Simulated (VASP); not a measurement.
Crystal: Li2Se.

```
CELL_PARAMETERS angstrom
0.00000 3.00250 3.00250
3.00250 0.00000 3.00250
3.00250 3.00250 0.00000
ATOMIC_POSITIONS crystal
Se 0.00000 0.00000 0.00000
Li 0.75000 0.75000 0.75000
Li 0.25000 0.25000 0.25000
```

| Property | Result |
| --- | --- |
| Program | VASP 6.6.1 |
| Task | relaxation of cell and atoms |
| Functional | BLYP |
| Dispersion | D3 |
| Potentials or basis | VASP PAW PBE potentials, release 64 (Se, Li_sv) |
| Cutoff | 600 eV |
| k mesh | 8 × 8 × 8 |
| Occupations | fermi-dirac, width 0.05 eV |
| Spin | no spin polarisation |

At the start: pressure -2.9 GPa; volume 18.05 Å³/atom.

**Question.** How do energy, volume and symmetry change on relaxing?

**Answer.** Over 3 steps the energy falls by 14.5 meV/atom and the volume is 16.54 Å³/atom (-8.3 %); space group Fm-3m (No. 225, to 0.05 Å).

The path:
| step | energy change (eV) | largest force (eV/Å) | pressure (GPa) | volume (Å³) |
| --- | --- | --- | --- | --- |
| 1 | 0.0000 | 0.0000 | -2.90 | 54.14 |
| 2 | -0.0346 | 0.0000 | -1.46 | 51.61 |
| 3 | -0.0436 | 0.0000 | 0.02 | 49.62 |

Final structure:
```cif
data_structure
_symmetry_space_group_name_H-M 'P 1'
_symmetry_Int_Tables_number 1
_cell_length_a 4.1248
_cell_length_b 4.1248
_cell_length_c 4.1248
_cell_angle_alpha 60.000
_cell_angle_beta 60.000
_cell_angle_gamma 60.000
_cell_volume 49.62
loop_
_atom_site_label
_atom_site_type_symbol
_atom_site_fract_x
_atom_site_fract_y
_atom_site_fract_z
_atom_site_occupancy
Se1 Se 0.00000 0.00000 0.00000 1
Li1 Li 0.75000 0.75000 0.75000 1
Li2 Li 0.25000 0.25000 0.25000 1
```

Caveat: the cutoff is under 1.25 times the usual one of these potentials, so pressure, stress and relaxed cells hold a basis-set (Pulay) error; the PAW data sets were made with another functional, which shifts forces and pressure a little.

Cost: the BLYP+D3 cell relaxation behind this (3 atoms in its input) needed 65 s of wall time on one MPI rank of Intel Xeon Platinum 8488C (Sapphire Rapids). The command was `mpirun -np 1 vasp_std > vasp.out`. The host was shared with other jobs.
